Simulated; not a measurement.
Write the native input for the program that does the following.

| Quantity | Value |
| --- | --- |
| Task | relaxation of cell and atoms |
| Functional | revPBE |
| Potentials or basis | built-in PAW |
| Cutoff | 420 eV (not typed: the program's choice for these potentials) |
| k mesh | 8 × 8 × 4 |
| Occupations | fermi-dirac, width 0.05 eV |
| Spin | collinear spin, ferromagnetic start |
| Starting moments | [7.0, 4.0, 4.0, 0.0, 0.0] μB |

The system is EuMn2P2.

```
CELL_PARAMETERS angstrom
4.14300 0.00000 0.00000
-2.07150 3.58794 0.00000
0.00000 0.00000 7.03400
ATOMIC_POSITIONS crystal
Eu 0.00000 0.00000 0.00000
Mn 0.66667 0.33333 0.38000
Mn 0.33333 0.66667 0.62000
P 0.66667 0.33333 0.74000
P 0.33333 0.66667 0.26000
```

The input as run:

input.yaml

```yaml
crystal:
  lattice:
    - [4.143, 0.0, 0.0]
    - [-2.0715, 3.5879432479, 0.0]
    - [0.0, 0.0, 7.034]
  atoms:
    - { symbol: Eu, position: [0.0, 0.0, 0.0], spin: 7.0 }
    - { symbol: Mn, position: [0.6666666667, 0.3333333333, 0.38], spin: 4.0 }
    - { symbol: Mn, position: [0.3333333333, 0.6666666667, 0.62], spin: 4.0 }
    - { symbol: P, position: [0.6666666667, 0.3333333333, 0.74] }
    - { symbol: P, position: [0.3333333333, 0.6666666667, 0.26] }
hamiltonian:
  xc: revpbe
  pseudopotentials: { kind: paw }
magnetization:
  spin_polarized: true
kpoints:
  mp_grid: { grid: [8, 8, 4] }
scf:
  occupations: { method: fermi_dirac, width: 0.05 }
output:
  forces: true
  stress: true
  eigenvalues: true
  write_density: true
  write_potential: true
  elf: true
  volumetric_format: npy
relax:
  f_tol: 0.01
  max_steps: 40
  cell: { stress_tol: 0.05 }
```

Potentials or basis: built-in PAW.

Run with:

```console
$ dft run input.yaml --threads 2 --pin off --max-ram 5632MiB --backend cpu --events-out ev --progress --plain --runs-dir out
```

It gave:

```json
{"Relaxed volume": "17.61 Å³/atom", "Relaxed cell": "a = 3.842 Å, b = 3.842 Å, c = 6.886 Å, α = 90.00°, β = 90.00°, γ = 120.00°", "Space group after relaxing (to 0.05 Å)": "P-3m1 (No. 164)", "Energy gained by relaxing": "143.0 meV/atom", "Ionic steps": "7", "Pressure after relaxing": "0.0 GPa", "Largest force after relaxing": "0.007 eV/Å", "Band gap on the k mesh": "none (metal or under the smearing width)", "Net moment": "11.06 μB per cell", "Absolute moment": "11.64 μB per cell", "Site moments": "Eu +6.58; Mn +2.05; P -0.10 μB"}
```

Caveat: the volume moved by over 15 %; the plane-wave basis is chosen anew once the cell has moved, so the energies of steps on either side of that aren't comparable; spin-orbit coupling is left out, which moves the levels of the heavy elements; without U or exact exchange the f levels are misplaced, which can shift volumes; only a ferromagnetic start was run, and an antiferromagnetic order may lie lower in energy; the PAW data sets come from PBE, with cores solved anew for the run's functional, which leaves a small shift of forces and pressure.

Run time: 74 s on 2 threads of Intel(R) Xeon(R) 6975P-C (Granite Rapids), on a shared host, peak memory 0.74 GiB.
